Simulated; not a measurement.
## Na2Te: the effect of functional

The system is Na2Te.

```xyz
3
Lattice="0.0000 3.6076 3.6076 3.6076 0.0000 3.6076 3.6076 3.6076 0.0000" Properties=species:S:1:pos:R:3 pbc="T T T"
Te    0.0000    0.0000    0.0000
Na    5.4114    5.4114    5.4114
Na    1.8038    1.8038    1.8038
```

The cell isn't the ideal one: volume scaled by 0.96.

Alike in all runs:

- Program: an electronic-structure code
- Task: single point
- Potentials or basis: built-in PAW
- k mesh: 6 × 6 × 6
- Occupations: fermi-dirac, width 0.05 eV
- Spin: no spin polarisation

Task: One run gave: gap on the mesh 2.05 eV; pressure 0.3 GPa. Which functional did it use?
A. PBEsol
B. LDA
C. r2SCAN

Result: A.

```tsv
functional	cutoff	gap on the mesh (eV)	pressure (GPa)
LDA	420 eV (not typed: the program's choice for these potentials)	1.94	-0.9
PBEsol	420 eV (not typed: the program's choice for these potentials)	2.05	0.3
r2SCAN	500 eV (not typed: the program's choice for these potentials)	2.74	0.6
```

Caveats: spin-orbit coupling is left out, which moves the levels of the heavy elements; the PAW data sets come from PBE, with cores solved anew for the run's functional, which leaves a small shift of forces and pressure.

Wall-clock times with 3 atoms in the input: PBEsol single point, 1.1 s; LDA single point, 1.3 s; r2SCAN single point, 3 s. They ran on 2 threads of Arm Neoverse V1. The times give a sense of scale, and aren't a controlled comparison. The hosts were shared, and the program was a development build.
